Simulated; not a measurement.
Runs of the program on Sn2Ir. The structure is cubic, space group Fm-3m (No. 225). Conventional cell: a = 6.338 Å, b = 6.338 Å, c = 6.338 Å, α = 90.00°, β = 90.00°, γ = 90.00°. Around Ir (site symmetry m-3m) lie 8 Sn at 2.74 Å. Sn (site symmetry -43m) has 4 Ir at 2.74 Å as nearest neighbours.

| task | level | cell | k mesh | atoms under strain | gap on the mesh (eV) | pressure (GPa) | relaxed volume (Å³/atom) |
| --- | --- | --- | --- | --- | --- | --- | --- |
| relaxation of cell and atoms | PBEsol+D4 | relaxed | 7 × 7 × 7 | - | none | 0.0 | (a) |
| phonons | LDA | as given | 5 × 5 × 5 | - | none | - | - |
| elastic constants | PBEsol | as given | 5 × 5 × 5 | clamped | none | 0.8 | - |
| relaxation of cell and atoms | RPBE+D3(BJ) | relaxed | 7 × 7 × 7 | - | none | 0.0 | 19.05 |
| relaxation of cell and atoms | PBEsol+D3(BJ) | relaxed | 7 × 7 × 7 | - | none | 0.0 | 20.66 |

Alike in all rows: potentials or basis built-in PAW; no spin polarisation; cutoff (eV) 420; smearing fermi-dirac 0.05 eV.

**Question.** Estimate the missing entries.

**Answer.** (a) 20.88.

Caveats: the PAW data sets come from PBE, with cores solved anew for the run's functional, which leaves a small shift of forces and pressure; the plane-wave basis is chosen anew once the cell has moved, so the energies of steps on either side of that aren't comparable (some runs); pairwise dispersion overbinds metals, which lowers pressure and volume (some runs); elastic constants of metals need much finer meshes, so these are rough (some runs); the volume moved by -10 % from the deposited cell, more than functionals usually miss (some runs).

A k mesh can miss the band edges, and the runs leave out spin-orbit coupling on Ir, Sn.

A gap of «none» marks a metal or a gap under the smearing width.

Runs at the PBE level aren't shown here.

Wall-clock times: LDA phonon run, 7.2 s; RPBE+D3(BJ) cell relaxation (3 atoms), 7.3 s; PBEsol+D3(BJ) cell relaxation (3 atoms), 7.3 s; PBEsol elastic-constant run (3 atoms), 7.4 s; PBEsol+D4 cell relaxation (3 atoms), 7.9 s. They ran on one thread of Intel Xeon at 2.3 GHz. Launch command: `dft run input.yaml --threads 1 --pin off --max-ram 3584MiB --backend cpu --events-out ev --progress --plain --runs-dir out`. The times give a sense of scale, and aren't a controlled comparison. The hosts were shared with other jobs. The program was a development build.
